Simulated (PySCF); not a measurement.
**Propanoic Acid (C3H6O2): NMR shifts**

What NMR shifts should Propanoic Acid (C3H6O2) (`CCC(=O)O`) show?

Computed with PySCF 2.14.0, with density-fitted response routines of our own, on a single molecule in the gas phase. Atoms count from 0, in the outputs and in this text.

### Step 1. Starting geometry

11 atoms, charge 0, multiplicity 1; geometry from: GFN2-xTB.

Bonds of the start (Å): C0–C1 1.52, C1–C2 1.51, C2–O3 1.20, C2–O4 1.34, C0–H5 1.09, C0–H6 1.09, C0–H7 1.09, C1–H8 1.09, C1–H9 1.09, O4–H10 0.97.

### Step 2. Nuclear shieldings: PBE0/pcSseg-1

Job settings and geometry (Å):

```
{"job": {"kind": "nmr", "xc": "PBE0", "basis": "pcSseg-1"}, "charge": 0, "multiplicity": 1}
C     -1.442719     0.229115     0.411903
C     -0.155625    -0.574102     0.293141
C      1.015434     0.290212    -0.098389
O      0.989456     1.471860    -0.305046
O      2.144590    -0.430639    -0.195650
H     -2.268901    -0.419205     0.691178
H     -1.333587     1.006335     1.163606
H     -1.675415     0.709182    -0.534837
H     -0.250072    -1.360743    -0.458681
H      0.094758    -1.059612     1.239014
H      2.887505     0.140268    -0.447272
```

With the program's defaults for keys left out, this is: GIAO PBE0/pcSseg-1 NMR shielding, non-relativistic, gas phase.

The run is started by

```sh
$ OMP_NUM_THREADS=1 python probes_run.py task.json out
```

This one command runs all jobs of the session in turn.

What will the session give for the following? ¹³C shifts against TMS (PBE0/pcSseg-1); ¹H shifts against TMS (PBE0/pcSseg-1, means over atoms taken as alike); ¹⁷O shifts against H2O (PBE0/pcSseg-1). Wanted: ¹³C shifts against TMS; ¹H shifts against TMS; ¹⁷O shifts against H2O.

As calculated:

```
                                                              quantity                                                                  value
                                ¹³C shifts against TMS (PBE0/pcSseg-1)                                                  178.7, 28.6, 10.5 ppm
¹H shifts against TMS (PBE0/pcSseg-1, means over atoms taken as alike)                                                   6.07, 2.39, 1.15 ppm
                                ¹⁷O shifts against H2O (PBE0/pcSseg-1)                                                       437.3, 209.2 ppm
                              measured, and computed on the same scale  C1 δ 28.5, 28.6; C0 δ 9.6, 10.5; H8 δ 2.36, 2.39; H5 δ 1.16, 1.15 ppm
```

**Reading.** The most deshielded carbon is C2 (carboxylic acid carbon), at 178.7 ppm: it is a carbonyl in resonance with an O or N lone pair, the region of acids, esters and amides. At PBE0/pcSseg-1: Shielding is most anisotropic at O3 (span 655 ppm, paramagnetic term -504 ppm). 2 measured ¹³C shifts can be compared: mean absolute error 0.5 ppm, mean signed error +0.5 ppm. 2 measured ¹H shifts can be compared: mean absolute error 0.02 ppm, mean signed error +0.01 ppm. Vibration, temperature and solvent are missing from the calculation, and it holds one conformer, so part of the miss against the measured shifts is not the functional's.

**Sources of the measured values.**

From Pretsch, Buehlmann, Badertscher, Structure Determination of Organic Compounds, 4th ed. (2009), for a solution: ¹³C shift of C1 against TMS 28.5 ppm; ¹³C shift of C0 against TMS 9.6 ppm; ¹H shift of H8, H9 against TMS 2.36 ppm; ¹H shift of H5, H6, H7 against TMS 1.16 ppm.

Run time: the PBE0/pcSseg-1 NMR shielding run behind this (11 atoms in its input) took 8.9 s on one thread (processor not recorded).
